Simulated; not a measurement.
YS:

```
Y S
1.0
     3.88011    0.00000    0.00000
     1.94005    3.36027    0.00000
     1.94005    1.12009    3.16809
Y S
1 1
Direct
  0.49795 0.50090 0.49032
  0.99014 0.01013 0.00429
```

The cell isn't the ideal one: atoms moved at random, drawn with an rms of 0.05 Å.

| Property | Result |
| --- | --- |
| Program | unnamed code |
| Task | relaxation of the atoms |
| Functional | PBEsol |
| Potentials or basis | all-electron LAPW, scalar-relativistic |
| Basis error allowed | 0.001 eV/atom |
| k mesh | 8 × 8 × 8 |
| Occupations | fermi-dirac, width 0.1 eV |
| Spin | no spin polarisation |

At the start: volume 20.65 Å³/atom.

**Question.** Where does the relaxation end?

**Answer.** Over 4 steps the energy falls by 7.9 meV/atom; space group Fm-3m (No. 225, to 0.05 Å).

The path:
```tsv
step	energy change (eV)	largest force (eV/Å)
1	0.0000	0.4800
2	-0.0088	0.3198
3	-0.0158	0.0022
4	-0.0158	0.0023
```

Final structure:
```
Y S
1.0
     3.88011    0.00000    0.00000
     1.94005    3.36027    0.00000
     1.94005    1.12009    3.16809
Y S
1 1
Direct
  0.49403 0.50554 0.49734
  0.99406 0.00549 0.99727
```

Run time: the PBEsol relaxation behind this (2 atoms in its input) took 3.2 min of wall time on one thread of Arm Neoverse V1, with a peak memory of 0.63 GiB. Command: `dft run input.yaml --threads 1 --pin off --max-ram 3072MiB --backend cpu --events-out ev --progress --plain --runs-dir out`. The host was shared, so the time is rough. The program was a development build.
